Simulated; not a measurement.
The system is GaN.

```
CELL_PARAMETERS angstrom
0.00000 2.25350 2.25350
2.25350 0.00000 2.25350
2.25350 2.25350 0.00000
ATOMIC_POSITIONS crystal
Ga 0.00000 0.00000 0.00000
N 0.25000 0.25000 0.25000
```

The cell is a database's computed one.

Base run:

| Quantity | Value |
| --- | --- |
| Program | unnamed code |
| Functional | r2SCAN |
| Potentials or basis | all-electron LAPW, scalar-relativistic |
| Cutoff | 422 eV (chosen from the basis error) |
| Basis error allowed | 0.001 eV/atom |
| k mesh | 10 × 10 × 10 |
| Occupations | fermi-dirac, width 0.05 eV |
| Spin | no spin polarisation |

Its results: band gap on the k mesh 2.15 eV, direct; pressure -1.1 GPa.

Task: After a change of settings the same cell gave: band gap on the k mesh 1.68 eV, direct; pressure -1.1 GPa. Which change was it?
A. functional from r2SCAN to PBE; occupations from fermi-dirac, width 0.05 eV to gaussian, width 0.014 eV
B. functional from r2SCAN to PBE
C. functional from r2SCAN to PBEsol
D. functional from r2SCAN to BLYP

Result: C.

r2SCAN gives the wider gap, since meta-GGAs in the generalised Kohn-Sham scheme recover part of the derivative discontinuity.

Run times: 9 timed runs behind this (inputs of 2 atoms) needed 29 to 44 s of wall time each (median 35 s), on one thread of Intel Xeon at 2.5 GHz (Skylake/Cascade Lake). For example: PBE single point (4 runs), 29 to 32 s each; r2SCAN band structure, 44 s. Each time covers all that its run computed. The hosts were shared, so the times are rough. The program was a development build.
